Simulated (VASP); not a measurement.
The system is ZnSiN2.

```
Zn Si N
1.0
     5.23921    0.00000    0.00000
     0.00000    6.25248    0.00000
     0.00000    0.00000    5.02544
Zn Si N
4 4 8
Cartesian
  4.8017 5.4746 4.9982
  0.4376 0.7779 2.4855
  3.0572 2.3483 2.4855
  2.1821 3.9042 4.9982
  3.0004 5.4704 2.4823
  2.2389 0.7820 4.9950
  4.8585 2.3442 4.9950
  0.3808 3.9083 2.4823
  2.9115 5.6366 0.7455
  2.3277 0.6159 3.2582
  4.9473 2.5103 3.2582
  0.2919 3.7421 0.7455
  3.1856 2.1748 0.4480
  2.0536 4.0777 2.9607
  4.6732 5.3011 2.9607
  0.5660 0.9514 0.4480
```

The cell comes from a database or a generator and needn't be the stable form of this composition.

```yaml
Program: VASP 6.6.1
Task: relaxation of cell and atoms
Functional: PBE
Potentials_or_basis: VASP PAW PBE potentials, release 64 (Zn, Si, N)
Cutoff: 600 eV
k_mesh: 6 × 6 × 6
Occupations: gaussian, width 0.03 eV
Spin: no spin polarisation
```

At the start: pressure 5.6 GPa; volume 10.29 Å³/atom.

Q: How do energy, volume and symmetry change on relaxing?

A: Over 10 steps the energy falls by 4.6 meV/atom and the volume is 10.56 Å³/atom (+2.6 %); space group Pna2_1 (No. 33, to 0.05 Å).

The path:
| step | energy change (eV) | largest force (eV/Å) | pressure (GPa) | volume (Å³) |
| --- | --- | --- | --- | --- |
| 1 | 0.0000 | 0.0930 | 5.56 | 164.62 |
| 2 | 0.0053 | 0.2582 | -5.14 | 173.28 |
| 3 | -0.0711 | 0.0922 | 0.05 | 168.79 |
| 4 | -0.0727 | 0.0323 | -0.09 | 168.95 |
| 5 | -0.0728 | 0.0340 | -0.02 | 168.97 |
| 6 | -0.0727 | 0.0476 | -0.04 | 169.02 |
| 7 | -0.0728 | 0.0359 | -0.01 | 168.98 |
| 8 | -0.0728 | 0.0417 | -0.01 | 169.00 |
| 9 | -0.0730 | 0.0156 | -0.01 | 168.99 |
| 10 | -0.0730 | 0.0076 | 0.01 | 168.98 |

Final structure:
```
CELL_PARAMETERS angstrom
5.28139 0.00000 0.00000
0.00000 6.30927 0.00000
0.00000 0.00000 5.07122
ATOMIC_POSITIONS crystal
Zn 0.91624 0.87542 0.99446
Zn 0.08376 0.12458 0.49446
Zn 0.58376 0.37542 0.49446
Zn 0.41624 0.62458 0.99446
Si 0.57231 0.87489 0.49395
Si 0.42769 0.12511 0.99395
Si 0.92769 0.37489 0.99395
Si 0.07231 0.62511 0.49395
N 0.55515 0.90169 0.14876
N 0.44485 0.09831 0.64876
N 0.94485 0.40169 0.64876
N 0.05515 0.59831 0.14876
N 0.60836 0.34761 0.08883
N 0.39164 0.65239 0.58883
N 0.89164 0.84761 0.58883
N 0.10836 0.15239 0.08883
```

Time and hardware: the PBE cell relaxation behind this (16 atoms in its input) took 19 min of wall time on 4 MPI ranks of Intel Xeon Platinum 8488C (Sapphire Rapids). The command was `mpirun -np 4 vasp_std > vasp.out`. The host was shared, so the time is rough.
